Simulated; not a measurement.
## Guessed and relaxed cells of Mo3Ir

The guess for Mo3Ir was made by a generator: random cell by space group and Wyckoff sites (R-3m, No. 166). Lengths were set from tabulated atomic sizes, so they are only a guess.

start.cif

```cif
data_structure
_symmetry_space_group_name_H-M 'R-3m:H'
_symmetry_Int_Tables_number 166
_cell_length_a 4.1081
_cell_length_b 4.1081
_cell_length_c 15.8998
_cell_angle_alpha 90.000
_cell_angle_beta 90.000
_cell_angle_gamma 120.000
_cell_volume 232.39
loop_
_atom_site_label
_atom_site_type_symbol
_atom_site_symmetry_multiplicity
_atom_site_Wyckoff_symbol
_atom_site_fract_x
_atom_site_fract_y
_atom_site_fract_z
_atom_site_occupancy
Mo1 Mo 6 c 0.66667 0.33333 0.10370 1
Mo2 Mo 3 b 0.33333 0.66667 0.16667 1
Ir1 Ir 3 a 0.00000 0.00000 0.00000 1
```

Computed with an electronic-structure code, DFT PBE, scalar-relativistic, plane waves, PAW. Cutoff 420 eV, Gaussian smearing, Γ-centred meshes. Cell and atoms relax first on a coarse mesh and then on a finer one. In between, the cell is made exact in the group found at 0.06 Å. In metals the finer mesh still leaves noise of several meV/atom or more. The steps can't lower the symmetry of their start. No spin polarisation in the relaxation; trial moments died out in a coarse test.

end.cif

```cif
data_structure
_symmetry_space_group_name_H-M 'Fm-3m'
_symmetry_Int_Tables_number 225
_cell_length_a 6.2906
_cell_length_b 6.2906
_cell_length_c 6.2906
_cell_angle_alpha 90.000
_cell_angle_beta 90.000
_cell_angle_gamma 90.000
_cell_volume 248.94
loop_
_atom_site_label
_atom_site_type_symbol
_atom_site_symmetry_multiplicity
_atom_site_Wyckoff_symbol
_atom_site_fract_x
_atom_site_fract_y
_atom_site_fract_z
_atom_site_occupancy
Mo1 Mo 8 c 0.25000 0.25000 0.75000 1
Mo2 Mo 4 b 0.50000 0.00000 0.00000 1
Ir1 Ir 4 a 0.00000 0.00000 0.00000 1
```

The symmetry goes from R-3m (No. 166) to Fm-3m (No. 225). The end has the BiF3 (D0_3) type. The volume per atom shrinks by 19.7 %, from 19.4 to 15.6 Å³. The shortest distance goes from 2.57 Å (Mo–Mo) to 2.72 Å (Mo–Ir and Mo–Mo). The energy falls by about 0.90 eV/atom (the start's value is from the coarse mesh).

- Volume per atom: 15.56 Å³
- Density: 12.81 g/cm³
- Energy over the elements: +0.16 eV/atom
- Gap on the 12×12×12 mesh of the 4-atom cell: 0 eV (a metal)

The zero of energy is the elements' standard structures at the same level; no fitted shifts are applied. The separate elements lie lower, so it is unstable against them.

The last run used Gaussian smearing of 0.10 eV. These runs have no spin–orbit coupling, which can matter for Ir. Symmetry constrained the relaxation, so the result can be a saddle point. In all, the 3 runs took 61 s on 1 thread of Intel(R) Xeon(R) Platinum 8488C (Sapphire Rapids), with other jobs on the host. Another cell of Mo3Ir relaxed alike, in Pm-3n (a Materials Project cell), lies 251 meV/atom lower, so this cell isn't the stable form at this level.
